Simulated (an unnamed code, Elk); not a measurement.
Band table of Ge

```
CELL_PARAMETERS angstrom
0.00000 2.80978 2.80978
2.80978 0.00000 2.80978
2.80978 2.80978 0.00000
ATOMIC_POSITIONS crystal
Ge 0.50000 0.50000 0.50000
Ge 0.75000 0.75000 0.75000
```

Atoms are numbered in the order listed.

The structure is an experimental refinement, used without relaxation. The listed cell was then made from it by scaling, straining or moving an atom.

All numbers below come from DFT, PBE, all-electron APW+lo, Dirac cores, scalar-relativistic bands in Elk 11.2.3 with local patches.

The runs use a Γ-centred 10×10×10 k mesh, Fermi–Dirac smearing of 0.0544 eV, R·Kmax = 8 on the mean sphere radius, lmax = 10, no spin polarisation; the unnamed code's LAPW agrees with Elk's plain run of this crystal within 0.15 eV in the gap (where the two part, Elk's levels and gaps are left out).

Path points, in fractions of the reciprocal vectors: Γ (0.000, 0.000, 0.000), X (0.500, 0.000, 0.500), U (0.625, 0.250, 0.625), K (0.375, 0.375, 0.750), L (0.500, 0.500, 0.500), W (0.500, 0.250, 0.750). Levels in eV from the valence-band top; bands 11 to 21, counted from the lowest band of the run. The gap is 0.22 eV, direct at Γ (so small a gap may close at points that the mesh and path miss).

```
# k(1/Å) point b11 b12 b13 b14 b15 b16 b17 b18 b19 b20 b21
0.000 Γ -12.93 0.00 0.00 0.00 0.22 2.56 2.56 2.56 6.50 9.49 9.49
0.160 - -12.84 -1.30 -0.37 -0.37 1.48 2.30 3.04 3.04 6.95 8.39 9.58
0.319 - -12.59 -2.68 -1.08 -1.08 1.76 2.62 4.06 4.06 7.13 8.06 9.84
0.479 - -12.17 -4.04 -1.78 -1.78 1.22 3.00 5.28 5.28 6.86 9.51 10.29
0.639 - -11.59 -5.36 -2.36 -2.36 0.82 2.47 6.56 6.56 7.75 10.91 11.08
0.799 - -10.85 -6.64 -2.79 -2.79 0.58 1.73 7.86 7.86 9.10 11.71 12.41
0.958 - -9.97 -7.85 -3.06 -3.06 0.55 1.13 9.06 9.06 10.52 12.69 12.70
1.118 X -8.96 -8.96 -3.15 -3.15 0.73 0.73 9.68 9.68 11.84 11.84 12.93
1.250 - -9.01 -8.90 -3.45 -3.09 0.78 1.26 9.19 9.30 10.83 12.05 12.32
1.382 - -9.15 -8.70 -4.02 -2.94 0.92 2.52 8.28 8.45 9.51 10.91 13.18
1.513 U -9.44 -8.36 -4.44 -2.70 1.15 4.13 7.35 7.48 8.29 9.86 13.84
1.650 - -9.56 -8.22 -4.44 -2.85 1.68 4.69 6.10 6.89 8.62 10.25 13.58
1.787 - -9.63 -8.13 -4.33 -3.18 2.85 4.41 5.41 6.15 8.87 11.42 12.73
1.924 - -9.63 -8.13 -4.33 -3.18 2.85 4.41 5.41 6.15 8.87 11.42 12.73
2.061 - -9.56 -8.22 -4.44 -2.85 1.68 4.69 6.10 6.89 8.62 10.25 13.58
2.198 K -9.44 -8.36 -4.44 -2.70 1.15 4.13 7.35 7.48 8.29 9.86 13.84
2.346 - -9.94 -7.83 -4.55 -2.32 1.48 6.04 6.40 6.41 7.17 8.86 13.71
2.495 - -10.57 -7.13 -4.29 -1.87 1.83 5.42 5.69 5.82 8.07 8.41 12.84
2.643 - -11.21 -6.26 -3.74 -1.38 2.07 4.57 4.90 5.28 7.53 9.95 11.66
2.791 - -11.80 -5.23 -2.99 -0.90 2.08 3.85 4.12 5.21 7.31 9.84 10.13
2.939 - -12.28 -4.05 -2.10 -0.50 1.90 3.29 3.49 5.07 7.44 8.87 8.95
3.088 - -12.64 -2.73 -1.16 -0.21 1.62 2.88 3.02 4.21 7.85 7.94 8.67
3.236 - -12.86 -1.30 -0.35 -0.05 1.15 2.64 2.69 3.04 6.89 8.77 9.17
3.384 Γ -12.93 0.00 0.00 0.00 0.22 2.56 2.56 2.56 6.50 9.49 9.49
3.545 - -12.84 -1.49 -0.17 -0.17 1.08 2.79 2.79 2.98 6.96 8.92 8.92
3.707 - -12.59 -3.16 -0.54 -0.54 1.04 3.26 3.26 4.25 7.91 8.36 8.36
3.868 - -12.17 -4.74 -0.90 -0.90 0.74 3.65 3.65 5.76 8.08 8.35 8.35
4.030 - -11.63 -6.14 -1.19 -1.19 0.48 3.79 3.79 7.15 7.94 9.01 9.01
4.191 - -11.07 -7.23 -1.38 -1.38 0.31 3.78 3.78 7.24 9.26 10.21 10.21
4.352 L -10.79 -7.69 -1.44 -1.44 0.25 3.75 3.75 7.16 10.72 11.35 11.35
4.484 - -10.73 -7.68 -2.06 -1.55 0.86 3.62 3.99 7.44 10.02 10.39 11.26
4.616 - -10.56 -7.67 -3.01 -1.87 1.74 3.43 4.73 7.66 8.85 10.09 11.38
4.748 - -10.27 -7.72 -3.80 -2.37 2.46 3.41 5.87 7.05 7.86 11.05 11.62
4.879 - -9.87 -7.93 -4.24 -2.95 3.09 3.63 6.16 6.17 8.14 11.95 12.06
5.011 - -9.39 -8.34 -4.28 -3.52 3.73 4.05 5.29 5.43 9.73 11.90 12.39
5.143 W -8.86 -8.86 -4.00 -4.00 4.41 4.41 4.73 4.73 11.19 11.19 13.15
5.283 - -8.88 -8.88 -3.90 -3.90 3.15 3.15 6.13 6.13 11.19 11.19 13.12
5.422 - -8.91 -8.91 -3.62 -3.62 1.94 1.94 7.72 7.72 11.23 11.23 13.06
5.562 - -8.95 -8.95 -3.30 -3.30 1.07 1.07 9.11 9.11 11.44 11.44 13.00
5.702 X -8.96 -8.96 -3.15 -3.15 0.73 0.73 9.68 9.68 11.84 11.84 12.93
```

Wall time with 2 atoms in the input: unnamed code, 29 s, on one thread of Arm Neoverse N1 or Arm Neoverse V1 (where recorded). Time covers all that its run computed. Some hosts were shared, so times are rough. The unnamed code was a development build.
